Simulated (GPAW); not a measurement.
Runs of GPAW 26.7.0 on Fe. It takes space group Fmmm (No. 69, orthorhombic). The conventional cell has a = 2.997 Å, b = 3.883 Å, c = 3.930 Å, α = 90.00°, β = 90.00°, γ = 90.00°. Fe (site symmetry mmm) has 12 Fe at 2.45 to 2.76 Å as nearest neighbours. 

| task | level | potentials or basis | U | cell | k mesh | band path | band points | optimizer | fmax | max steps | gap on the mesh (eV) | pressure (GPa) | moment (μB) |
| --- | --- | --- | --- | --- | --- | --- | --- | --- | --- | --- | --- | --- | --- |
| band structure | PBEsol+U | PAW data sets generated in the run's folder for this functional, pw | Fe d U = 1 eV | as given | 11 × 11 × 11 | GYCDXGZD1HC,C1Z,XH1,HY,LG | 60 | - | - | - | - | (b) | (c) |
| band structure | PBEsol+U | PAW data sets generated in the run's folder for this functional, pw | Fe d U = 3 eV | as given | 11 × 11 × 11 | GYCDXGZD1HC,C1Z,XH1,HY,LG | 60 | - | - | - | - | 14.5 | 2.82 |
| band structure | LDA | the program's PAW data sets (release 1.2.1) made for this functional, pw | - | as given | 10 × 10 × 10 | GYCDXGZD1HC,C1Z,XH1,HY,LG | 80 | - | - | - | - | -17.8 | (a) |
| relaxation of cell and atoms | PBEsol | PAW data sets generated in the run's folder for this functional, pw | - | relaxed | 9 × 9 × 9 | - | - | BFGS | 0.02 eV/Å | 60 | none | 0.0 | 2.09 |
| single point | PBEsol | PAW data sets generated in the run's folder for this functional, pw | - | as given | 13 × 13 × 13 | - | - | - | - | - | none | -8.0 | 2.17 |

Alike in all rows: spin collinear, ferromagnetic start; cutoff (eV) 600; smearing fermi-dirac 0.05 eV.

Task: Fill in the values left out.

Result: (a) 2.15; (b) 3.7; (c) 2.61.

Caveats: the U is typed as a test and isn't derived for this compound (some runs); each step starts from the last one's moments, so a moment once lost doesn't come back (some runs); the real-space grid changes only in steps as the cell moves (some runs).

A k mesh can miss the band edges.

A gap of «none» marks a metal or a gap under the smearing width.

Not every run made on this cell is shown here.

Wall time of the runs: PBEsol+U band structure (2 runs), 46 to 49 s each; LDA band structure, 48 s; PBEsol single point, 63 s; PBEsol cell relaxation, 2.2 min. They ran on one thread of Arm Neoverse V1 or Arm Neoverse V2. This isn't a like-for-like benchmark. The hosts were shared, so the times are rough.
